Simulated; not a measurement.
Donors, acceptors and traps in SrO (Fm-3m)

Plane-wave DFT, PBE, scalar-relativistic PAW potentials, cutoff 420 eV, no spin-orbit coupling; collinear spin where a cell may carry moments. Host SrO (Fm-3m), Kohn–Sham gap 3.33 eV. Supercells of the given numbers of host atoms, atoms relaxed at the host's cell, one site and start each; cells this small leave errors of tenths of an eV. Charged cells carry image-charge and alignment terms; levels count from the valence band top.

| defect | host atoms | levels between neighbouring charges (eV) |
| --- | --- | --- |
| Ba on a Sr site (b) | 32 | (+1/0) under the valence top, (0/-1) over the conduction bottom |
| Mg on a Sr site (b) | 32 | (+1/0) 0.06, (0/-1) over the conduction bottom |
| Se on an O site (a) | 32 | (+1/0) 0.06, (0/-1) over the conduction bottom |
| Sr vacancy (site b) | 32 | (0/-1) at the valence top, (-1/-2) 0.35 |

Problem. Which charge does each defect take with the Fermi level 0.1 eV inside either band edge, and what does it do to the carriers?

Solution. A charge q is lowest where E(q) + qE_F is least, so a level marks the Fermi energy at which two charges cost the same; where a level to a lower charge lies under the one before it, the charge between is skipped.
- Ba on a Sr site (b): 0 near the valence top, 0 near the conduction bottom; neutral across this gap.
- Mg on a Sr site (b): 0 near the valence top, 0 near the conduction bottom; neutral across this gap.
- Se on an O site (a): 0 near the valence top, 0 near the conduction bottom; neutral across this gap.
- Sr vacancy (site b): -1 near the valence top, -2 near the conduction bottom; multiple acceptor, with at least one deep level in the gap and its lowest level within 0.2 eV of the valence band or below it (partly filled band).

Where marked, a charge state leaves a partly filled band, of the host or of a defect level that is degenerate or spread by the small cell, so the level is doubtful. Only the charges computed compete, so others of either sign may be missing and a defect may be amphoteric. A level outside the gap means that the carrier costs less in a host band than on the defect. Shallow levels can't be resolved in cells this small, and a functional that widens the gap moves the band edges away from deep levels, so a level near an edge here may be deep in the real crystal. Semilocal functionals also spread out holes that halides and oxides trap on one or two anions, so an impurity found neutral here can still trap a hole.

Spin-orbit coupling, left out, matters for the members with heavy elements.

Cost: about 41 core-minutes for the runs cited, on Arm Neoverse N1, Intel Xeon Platinum 8488C (Sapphire Rapids), Arm Neoverse V2 (shared hosts).